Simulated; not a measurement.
Space group Fm-3m (No. 225). a = 6.168 Å, b = 6.168 Å, c = 6.168 Å, α = 90.00°, β = 90.00°, γ = 90.00°
| atom | site | symmetry | x | y | z |
| --- | --- | --- | --- | --- | --- |
| Y | 4a | m-3m | 0.0000 | 0.0000 | 0.0000 |
| Te | 4b | m-3m | 0.5000 | 0.0000 | 0.0000 |

Equation of state of this YTe structure (not necessarily the ground state), with shape and atoms relaxed at each volume where symmetry leaves them free. It has no gap at any of these volumes. These are results of an electronic-structure code, DFT PBE, scalar-relativistic, plane waves, PAW, not measurements.

Plane waves to 420 eV, a k mesh through Γ of 12×12×12 on the computed 2-atom cell and Gaussian smearing (0.10 eV); no spin polarisation.

```json
{"V (Å³/atom)": "25.812", "E − E(largest V) (meV/atom)": "54.60", "P (GPa)": "10.47"}
{"V (Å³/atom)": "26.692", "E − E(largest V) (meV/atom)": "6.37", "P (GPa)": "7.19"}
{"V (Å³/atom)": "27.572", "E − E(largest V) (meV/atom)": "-25.21", "P (GPa)": "4.40"}
{"V (Å³/atom)": "28.452", "E − E(largest V) (meV/atom)": "-42.64", "P (GPa)": "2.03"}
{"V (Å³/atom)": "29.332", "E − E(largest V) (meV/atom)": "-48.02", "P (GPa)": "0.01"}
{"V (Å³/atom)": "30.212", "E − E(largest V) (meV/atom)": "-43.13", "P (GPa)": "-1.71"}
{"V (Å³/atom)": "31.092", "E − E(largest V) (meV/atom)": "-29.51", "P (GPa)": "-3.18"}
{"V (Å³/atom)": "32.265", "E − E(largest V) (meV/atom)": "0.00", "P (GPa)": "-4.79"}
```

Q: Fit a third-order Birch–Murnaghan equation to E(V).

A: V0 = 29.33 Å³/atom, B0 = 62 GPa, B0' = 4.3.

Spin-orbit coupling is left out, which matters for the bands of heavy elements.

Wall time of the runs with 2 atoms in the input, where recorded: PBE single point (7 runs), 3.5 to 6.3 s each on one thread of Arm Neoverse V1; PBE cell relaxation, 9.7 s on 2 threads of Arm Neoverse V2. Launch command of the longest: `dft run input.yaml --threads 2 --pin off --max-ram 5120MiB --backend cpu --events-out ev --progress --plain --runs-dir out`. Each time covers all that its run computed. The hosts were shared, so the times are rough. The program was a development build.
